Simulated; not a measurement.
Clean, relaxed (110) slab of Si$_{2}$Mo (I4/mmm (No. 139)), 4 planes, outer planes Si2Mo (top) and Si2Mo (bottom):

```yaml
crystal:
  lattice:
    - [4.51144, 0.00000, 0.00000]
    - [-2.25572, 3.91069, 0.00000]
    - [0.00000, 0.00000, 23.76716]
  atoms:
    - { symbol: Si, position: [0.16494, 0.32988, 0.35764] }
    - { symbol: Si, position: [0.83506, 0.67012, 0.35764] }
    - { symbol: Mo, position: [0.50000, 0.00000, 0.35764] }
    - { symbol: Si, position: [0.66494, 0.32988, 0.45255] }
    - { symbol: Si, position: [0.33506, 0.67012, 0.45255] }
    - { symbol: Mo, position: [0.00000, 0.00000, 0.45255] }
    - { symbol: Si, position: [0.16476, 0.32952, 0.54836] }
    - { symbol: Si, position: [0.83524, 0.67048, 0.54836] }
    - { symbol: Mo, position: [0.50000, 0.00000, 0.54639] }
    - { symbol: Si, position: [0.66263, 0.32526, 0.64232] }
    - { symbol: Si, position: [0.33737, 0.67474, 0.64232] }
    - { symbol: Mo, position: [0.00000, 0.00000, 0.63828] }
```

Theory: DFT PBEsol, scalar-relativistic, plane waves, PAW. Settings: cutoff 420 eV, Γ-centred mesh 9×9×1 on the computed 12-atom cell, Gaussian smearing of 0.10 eV; no spin polarisation. The cell repeats along c with a dipole correction in the vacuum.

Each adsorbate, one a 1×1 cell of 17.6 Å², is relaxed from two or three sites of the top face, and its lowest end is kept. E_ads counts from the clean slab and the free, spin-polarised adsorbate; heights from the highest slab atom; Δp along +c.

```tsv
adsorbate	lowest E_ads (eV)	bonded neighbours	height (Å)	Δp (e·Å)
B	-5.06	3	1.19	-0.088
Se	-4.82	4	1.92	+0.014
```

**Question.** What do you expect for Li?

**Answer.** E_ads = -2.08 eV, 4 bonded neighbours, height 2.21 Å, Δp = +0.178 e·Å. That is the weakest of the 3.

Wall times, where recorded: PBEsol single point (3 runs), 68 s to 3.2 min each on 1 to 4 threads; PBEsol cell relaxation (3 atoms), 3.2 min on one thread; PBEsol relaxation (9 runs, 12 to 13 atoms), 60 s to 32 min each on 1 to 2 threads. They ran on various AMD EPYC, Arm Neoverse and Intel Xeon processors (where recorded). The times give a sense of scale, and aren't a controlled comparison. Some hosts were shared, so the times are rough. The program was a development build.
